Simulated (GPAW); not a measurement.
Crystal: Ag2O.

```
Ag O
1.0
     4.71800    0.00000    0.00000
     0.00000    4.71800    0.00000
     0.00000    0.00000    4.71800
Ag O
4 2
Direct
  0.75000 0.25000 0.75000
  0.75000 0.75000 0.25000
  0.25000 0.75000 0.75000
  0.25000 0.25000 0.25000
  0.50000 0.50000 0.50000
  0.00000 0.00000 0.00000
```

* Program: GPAW 26.7.0
* Task: relaxation of cell and atoms
* Functional: BLYP
* Potentials or basis: PAW data sets generated in the run's folder for this functional
* Cutoff: 800 eV
* Basis: pw
* k mesh: 5 × 5 × 5
* Occupations: fermi-dirac, width 0.05 eV
* Spin: no spin polarisation

At the start: pressure 8.9 GPa; volume 17.50 Å³/atom.

**Question.** How do energy, volume and symmetry change on relaxing?

**Answer.** Over 4 steps the energy falls by 52.3 meV/atom and the volume is 19.53 Å³/atom (+11.6 %); space group Pn-3m (No. 224, to 0.05 Å).

The path:
| step | energy change (eV) | largest force (eV/Å) | pressure (GPa) | volume (Å³) |
| --- | --- | --- | --- | --- |
| 1 | 0.0000 | 0.0000 | 8.91 | 105.02 |
| 2 | -0.0395 | 0.0000 | 8.21 | 105.75 |
| 3 | -0.3081 | 0.0000 | 0.96 | 115.65 |
| 4 | -0.3138 | 0.0000 | 0.14 | 117.17 |

Final structure:
```
Ag O
1.0
     4.89339    0.00000    0.00000
     0.00000    4.89339    0.00000
     0.00000    0.00000    4.89339
Ag O
4 2
Direct
  0.75000 0.25000 0.75000
  0.75000 0.75000 0.25000
  0.25000 0.75000 0.75000
  0.25000 0.25000 0.25000
  0.50000 0.50000 0.50000
  0.00000 0.00000 0.00000
```

Caveat: the real-space grid changes only in steps as the cell moves.

Run time: the BLYP cell relaxation behind this (6 atoms in its input) took 3.2 min on one thread of Arm Neoverse V2. The host was shared, so the time is rough.
